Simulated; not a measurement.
Layered crystal of NiCl₂, relaxed:

```
Ni Cl
1.0
     1.72602    0.99652    5.73046
    -1.72602    0.99652    5.73046
     0.00000   -1.99303    5.73046
Ni Cl
1 2
Direct
  0.00000 0.00000 0.00000
  0.25712 0.25712 0.25712
  0.74288 0.74288 0.74288
```

These are results of DFT PBE+D3(BJ), scalar-relativistic, plane waves, PAW, not measurements. Settings: cutoff 420 eV, Γ-centred mesh 9×9×9 on the computed 3-atom cell, Gaussian smearing of 0.02 eV; collinear spin from starting moments 1.64 0.23 0.23 μB.

Q: What does it cost to take out one layer and relax it free-standing?

A: 14.6 meV/Å² (50 meV/atom). The layer's area changes by +0.1 %. The gap on the mesh goes from 1.05 eV to 1.17 eV. The layer is isolated along c and computed on a 9×9×1 mesh.

Gaps are read on the k meshes alone.

An odd mesh misses points on the zone edge, so a gap read on it can be too wide. The cell holds one magnetic atom, so it can only be ferromagnetic; an antiferromagnetic order may lie lower. An atom lies near a switch of its D3 coefficient C6 between reference coordination numbers, so the dispersion energy changes steeply there and can make or shift the minimum. Semilocal functionals without U can misjudge the magnetic state of such a slab.

Time and hardware: of two of the runs behind this (PBE+D3(BJ) cell relaxation; inputs of 3 atoms), the shorter took 81 s of wall time and the longer 2.5 min, on 1 to 2 threads of Arm Neoverse V1 (where recorded). Some hosts were shared, and the program was a development build.
